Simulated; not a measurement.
Crystal: SiO2.

```
CELL_PARAMETERS angstrom
4.23317 0.00000 0.00000
0.00000 4.23317 0.00000
0.00000 0.00000 2.69349
ATOMIC_POSITIONS crystal
Si 0.00000 0.00000 0.00000
Si 0.50000 0.50000 0.50000
O 0.80684 0.19316 0.50000
O 0.30684 0.30684 0.00000
O 0.19316 0.80684 0.50000
O 0.69316 0.69316 0.00000
```

The cell comes from a database or a generator and needn't be the stable form of this composition.

Base run:

| Property | Result |
| --- | --- |
| Program | unnamed code |
| Functional | PBE0 |
| Potentials or basis | built-in PAW |
| Cutoff | 420 eV |
| Density cutoff | 1680 eV |
| k mesh | 4 × 4 × 6 |
| Occupations | fixed |
| Spin | no spin polarisation |

Its results: band gap on the k mesh 7.87 eV, direct; largest force 0.164 eV/Å.

Problem. The run is repeated on the same cell with these changes: functional from PBE0 to HSE06; level from pbe0 to hse06. What comes out?

Solution. Band gap on the k mesh 7.10 eV, direct; largest force 0.164 eV/Å.

Caveats: the PAW data sets come from PBE, with cores solved anew for the run's functional, which leaves a small shift of forces and pressure.

Not every run made on this cell is shown here.

Wall-clock times with 6 atoms in the input: HSE06 band structure, 15 s; PBE0 band structure, 17 s. They ran on one NVIDIA H100 GPU, with 2 threads of AMD EPYC 7R13 (Zen 3). This isn't a like-for-like benchmark. The hosts were shared, so the times are rough. The program was a development build.
